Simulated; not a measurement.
## CuO

Level of theory: DFT, PBE, scalar-relativistic, collinear spin; plane waves to 420 eV with PAW datasets, 12×12×8 k-mesh, Gaussian smearing of 0.05 eV; PAW files: the program's generated set soft_2.

```
Cu O
1.0
     2.08130   -2.08217    0.16236
     2.08130    2.08217    0.16236
    -0.40479    0.00000    5.13591
Cu O
2 2
Direct
  0.00000 0.50000 0.00000
  0.50000 0.00000 0.50000
  0.50017 0.49983 0.25000
  0.49983 0.50017 0.75000
```

The chain of runs began from a cell as deposited in COD, expanded in volume. The relaxation changed the space group from C2/c to P4_2/mmc (read at 0.02 Å), so the results may not describe the measured structure.

Magnetic state: non-magnetic, site spin moments none.

The geometry was relaxed with PBE and stays fixed; the gap of the first row includes a band path, the others are on their meshes. A negative pressure means that the level wants a smaller cell.

```
 level           k-mesh  gap (eV)  P (GPa)  largest spin moment (μB)  rough cost (core-min)
   PBE          12×12×8     metal      0.0                      0.02                      –
r²SCAN  12×12×8, 500 eV     metal     -5.4                      0.62                    1.4
PBEsol          12×12×8     metal     -7.3                      0.00                      –
   LDA          12×12×8     metal    -13.4                      0.00                      –
```

**Question.** And under PBE with spin–orbit coupling, moments started along [001] (12×12×8): gap, the largest spin moment, pressure?

**Answer.** Gap zero (metallic), pressure 0.0 GPa, largest spin moment 0.02 μB; cost of the order of 3 core-minutes.

**Why the levels differ.**

To first order a pressure P at this geometry moves the equilibrium volume by ΔV/V ≈ P/B0, with B0 = 135 GPa from PBE's equation of state: r²SCAN −5.43/135.4 = −4.0 %, about 10.7 Å³/atom; PBEsol −7.31/135.4 = −5.4 %, about 10.6 Å³/atom; LDA −13.35/135.4 = −9.9 %, about 10.1 Å³/atom (from 11.20). These are estimates, not relaxations, and those over 6 % overshoot where the cell shrinks, since it stiffens.

The pressures rise from LDA over PBEsol to PBE. The gradient terms favour an uneven density and so weaken the binding; PBEsol's are smaller than PBE's, and LDA has none.

Site moments are integrated over atomic spheres, and over Gaussian weights of 0.5 Å with spin–orbit coupling, which catches less, so rows with and without it don't compare exactly; the coupling itself also lowers spin moments.

Compounds of this kind are often insulators, so the metal found may come from the functional, which lacks a U or exact exchange, or from the structure.

Levels after the first row that show no cost went on from its state.

Pressures are a third of the stress tensor's trace; costs are rough, on shared cores (AMD EPYC 9R45 96-Core Processor (Zen 5)).

The metallic, practically moment-free PBE solution contradicts the known character of CuO, an antiferromagnetic charge-transfer insulator. Cu(II) is d⁹, with its single hole in an antibonding Cu 3d–O 2p σ state. Without a local moment this band is half-filled and the metal follows directly. PBE probably spreads the hole too far over copper and oxygen, so that the exchange splitting collapses.

r²SCAN recovers a moment of 0.62 μB at the same geometry, which points to a strong sensitivity to the treatment of exchange and correlation. It still opens no gap, so a local moment alone is not sufficient here. Spin–orbit coupling leaves the PBE picture unchanged, as expected for a 3d shell whose bandwidth and exchange energies far exceed the coupling.

The lost monoclinic distortion may be linked to the quenched moment, since magnetic exchange depends on the Cu–O–Cu angles. The antiferromagnetic order known from experiment needs a larger cell than this one, so its energy relative to the metallic state remains open.
